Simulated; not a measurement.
The following input was run with an electronic-structure code.

```yaml
crystal:
  lattice:
    - [-1.9212237556, 1.9212237556, 4.3650001756]
    - [1.9212237556, -1.9212237556, 4.3650001756]
    - [1.9212237556, 1.9212237556, -4.3650001756]
  atoms:
    - { symbol: Ti, position: [0.0, 0.0, 0.0] }
    - { symbol: Al, position: [0.5, 0.5, 0.0] }
    - { symbol: Al, position: [0.75, 0.25, 0.5] }
    - { symbol: Al, position: [0.25, 0.75, 0.5] }
basis:
  ecutwfc: 420
kpoints:
  mp_grid: { grid: [16, 16, 16] }
hamiltonian:
  xc: pbe
scf:
  occupations: { method: gaussian, width: 0.1 }
output:
  forces: true
  stress: true
  eigenvalues: true
```

It can be run as
```bash
dft run input.yaml --threads 1 --pin off --backend cpu --events-out ev --progress --plain --runs-dir out  # memory cap (--max-ram) not shown
```

These are results of DFT PBE, scalar-relativistic, plane waves, PAW, not measurements.

Part of what the program printed, abridged:

```
Pseudopotentials: kind: paw
Pseudopotential: Ti, paw, valence charge 12, recommended cutoff 420 eV (normal)
Pseudopotential: Al, paw, valence charge 3, recommended cutoff 420 eV (normal)
Functional definition: PBE
Crystal: 4 atoms, lattice volume = 64.447 Å³
Basis set: ecut = 420 eV, 1299 PW (Γ), exchange–correlation on 72×72×72 points (8 copies of the dense FFT grid, shifted against one another)
Bands: 15, of which v1, the nominal top of the filled ones, is band 11 counted from 1 (10 counted from 0)
Symmetry: 16 space group operations
Space group: I4/mmm (ITA 139), of the structure as read, at distance tolerance 4.0e-5 Å
k-points: 349 of 4096
Initial density: superposition of atomic densities (neutral atoms: chi_scale 0, normalization atom), corrected by the library's trained network
Initial wavefunctions: pseudopotential atomic-orbital guess
Functional: x = pbe(κ = 0.804, μ = 0.21951497), c = pbe(β = 0.06672455)
SCF iter   1: F=—  HF=-4113.761215 eV  |F-HF|=—  |Δ(HF+E_count)|=         —  Δρ=3.51e-3  dr2=1.20e-2  ethr=1.77e-3  ⟨swp⟩=5.5  Hψ=30220  notcnv=0
SCF iter   2: F=—  HF=-4113.759797 eV  |F-HF|=—  |Δ(HF+E_count)|=   1.42e-3  Δρ=1.67e-3  dr2=2.56e-3  ethr=5.73e-5  ⟨swp⟩=1.0  Hψ=8027  notcnv=0
SCF iter   3: F=—  HF=-4113.759517 eV  |F-HF|=—  |Δ(HF+E_count)|=   2.80e-4  Δρ=3.30e-4  dr2=6.66e-5  ethr=1.22e-5  ⟨swp⟩=2.0  Hψ=5997  notcnv=0
SCF iter   4: F=—  HF=-4113.759517 eV  |F-HF|=—  |Δ(HF+E_count)|=   5.54e-7  Δρ=4.49e-5  dr2=1.50e-6  ethr=3.17e-7  ⟨swp⟩=2.2  Hψ=7354  notcnv=0
SCF iter   5: F=-4113.759517 eV  HF=-4113.759517 eV  |F-HF|=6.41e-9  |Δ(HF+E_count)|=   2.33e-7  Δρ=8.59e-6  dr2=3.57e-8  ethr=7.12e-9  ⟨swp⟩=2.2  Hψ=7441  notcnv=0
SCF iter   6: F=-4113.759517 eV  HF=-4113.759517 eV  |F-HF|=9.55e-10  |Δ(HF+E_count)|=  5.27e-10  Δρ=1.57e-6  dr2=1.91e-9  ethr=1.70e-10  ⟨swp⟩=2.7  Hψ=17273  notcnv=0
SCF 1 converged in 6 iterations: F = -4113.759517 eV  dr2 = 1.91e-9
SCF converged after 6 iterations
Free energy (F): -4113.759517 eV
Harris-Foulkes:  -4113.759517 eV  (|F-HF|=9.55e-10)
Internal energy: -4113.751028 eV  (E = F + TS)
E sigma→0 (E₀):  -4113.755273 eV
Entropy (-TS):   -0.008489 eV (-2.122 meV/atom)
Fermi energy:    9.367013 eV
--- Per-component energies (eV) ---
  E_band       = -157.184820
  E_kinetic    = 342.241882
  E_local      = -1203.428761  (includes V_loc(G=0)·N_el)
  E_nonlocal   = 40.095399
  E_hartree    = 528.383227
  E_xc         = -217.523952
  E_vxc        = -209.951593  (∫ρ·V_xc dr)
  E_paw        = -2450.525137  (= ΣΔE_a)
  E_vpaw       = -182.906965  (= ΣTr[D̂ρ^β])
  E_aug_tail   = 0.000119  (compensation charges beyond the density's cutoff)
  E_ewald      = -1152.993804
  E_smearing   = -0.008489  (= −TS)
--- Forces (eV/Å), atoms counted from 1 ---
  atom   1  Ti     0.00000000     0.00000000     0.00000000
  atom   2  Al     0.00000000     0.00000000     0.00000000
  atom   3  Al     0.00000000     0.00000000     0.00000000
  atom   4  Al     0.00000000     0.00000000     0.00000000
--- Stress (GPa, compression-positive) ---
       -0.316683       0.000000       0.000000
        0.000000      -0.316683       0.000000
        0.000000       0.000000      -2.577250
  P = ⅓ Tr σ = -1.0702 GPa (-10.702 kbar)
--- Band table (eV; the first three rows and the last of 349) ---
  k-point 0: bands = ["-47.1419", "-23.4528", "-23.4528", "-23.3847", "-0.6046", "6.4089", "6.6772", "8.0335", "8.2101", "8.2101", "10.1917", "11.1188", "11.1188", "11.6007", "11.7151"]
  k-point 1: bands = ["-47.1418", "-23.4538", "-23.4536", "-23.3845", "-0.5239", "6.4779", "6.6467", "7.9424", "7.9469", "8.1803", "9.8258", "11.2042", "11.2270", "11.4442", "11.9488"]
  k-point 2: bands = ["-47.1415", "-23.4565", "-23.4560", "-23.3841", "-0.2832", "6.5524", "6.6732", "7.3664", "7.7180", "8.1130", "9.0818", "11.2672", "11.3664", "11.3841", "12.2666"]
  k-point 348: bands = ["-47.1418", "-23.4530", "-23.4530", "-23.3871", "0.9360", "1.8528", "7.4583", "8.5079", "8.5079", "9.1328", "10.0717", "10.0717", "10.2948", "12.3698", "13.9107"]
```

The run converged.

The PBE single point behind this (4 atoms in its input) took 8.8 s (wall time) on one thread (processor not recorded). The program was a development build.
